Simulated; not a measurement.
## Quadrupolar parameters in Li2SnH6O6

The cell is a Materials Project structure (computed, not necessarily an observed phase), atoms as given.

```
Li Sn H O
1.0
     5.23100    0.00000    0.00000
     0.00000    5.63316    0.00000
    -4.11993    0.00000    9.20901
Li Sn H O
4 2 12 12
Direct
  0.06362 0.73047 0.65814
  0.06362 0.76953 0.15814
  0.93638 0.26953 0.34186
  0.93638 0.23047 0.84186
  0.50000 0.00000 0.00000
  0.50000 0.50000 0.50000
  0.00330 0.82247 0.87943
  0.00330 0.67753 0.37943
  0.99670 0.17753 0.12057
  0.99670 0.32247 0.62057
  0.33310 0.42072 0.06260
  0.33310 0.07928 0.56261
  0.66690 0.57928 0.93739
  0.66690 0.92072 0.43739
  0.55844 0.75298 0.23091
  0.55844 0.74702 0.73091
  0.44156 0.24702 0.76909
  0.44156 0.25298 0.26909
  0.11400 0.90636 0.83417
  0.11400 0.59364 0.33416
  0.88600 0.09364 0.16584
  0.88600 0.40636 0.66583
  0.25614 0.25835 0.04879
  0.25614 0.24165 0.54878
  0.74386 0.74165 0.95122
  0.74386 0.75835 0.45121
  0.41387 0.75437 0.13083
  0.41387 0.74563 0.63083
  0.58613 0.24563 0.86917
  0.58613 0.25437 0.36917
```

Atom numbers follow the list; atoms alike are taken as one site, whose name carries the number of the first.

The numbers come from a DFT calculation (r2SCAN, plane waves and PAW, scalar-relativistic, 500 eV cutoff, Γ-centred 4×4×3 k-points, Fermi–Dirac smearing 0.02 eV).

Conventions: |V_zz| ≥ |V_yy| ≥ |V_xx|, η = (V_xx − V_yy)/V_zz, C_Q = eQV_zz/h. Directions are in the Cartesian axes of the cell vectors above, for the atom listed; none is given where the gradient is under 0.02 or η is above 0.95.

Task: What field gradients does the calculation give at each kind of site?

Result: 

```csv
site,first atom,first shell,V_zz (10²¹ V/m²),η,"direction of V_zz (x, y, z)"
Li,1,4 O at 1.96–2.08 Å; also 2 O at 3.27–3.30 Å,0.14,0.40,-0.35 0.87 -0.34
Sn,5,6 O at 2.08–2.12 Å,3.99,0.27,-0.35 0.53 0.77
H7,7,1 O at 0.99 Å; also 1 O at 1.84 Å,3.19,0.07,0.76 0.49 -0.42
H11,11,1 O at 0.99 Å; also 1 O at 1.99 Å,3.47,0.04,0.36 0.92 0.12
H15,15,1 O at 0.98 Å; also 1 O at 2.03 Å,3.60,0.06,0.36 -0.01 0.93
O19,19,"1 H at 0.99 Å, 2 Li at 1.96–2.06 Å, 1 Sn at 2.10 Å",10.38,0.83,0.86 0.49 -0.17
O23,23,"1 H at 0.99 Å, 1 Li at 2.08 Å, 1 Sn at 2.12 Å; also 2 H at 1.84–2.03 Å, 1 Li at 3.27 Å",10.66,0.72,0.15 0.98 0.15
O27,27,"1 H at 0.98 Å, 1 Li at 1.96 Å, 1 Sn at 2.08 Å; also 1 H at 1.99 Å",11.13,0.84,0.20 -0.18 0.96
```

At H7, H11 and H15 V_zz points along its bond to O (within 1°) in each case. At O23 V_zz points along its shortest bond, to H (within 12°).

At this cell the r2SCAN pressure is -5 GPa, so with r2SCAN the cell would shrink if it were relaxed. The entry's cell may itself be off. The largest force is 0.5 eV/Å, so the atoms aren't at the calculated equilibrium and relaxing them would move these values. Without spin–orbit coupling (the program notes it for Sn) the gradients can shift by some per cent, and by up to a factor of two, as the program warns. With these PAW files V_zz is typically within 2 to 3 % of all-electron values, but misses above 10 % occur on Li, Sn.

Cost: the run behind this (30 atoms in its input) needed 2.1 min of wall time on one thread of Arm Neoverse V1. The command was `dft run input.yaml --threads 1 --pin off --max-ram 2560MiB --backend cpu --events-out ev --progress --plain --runs-dir out`. The host was shared with other jobs. The program was a development build.
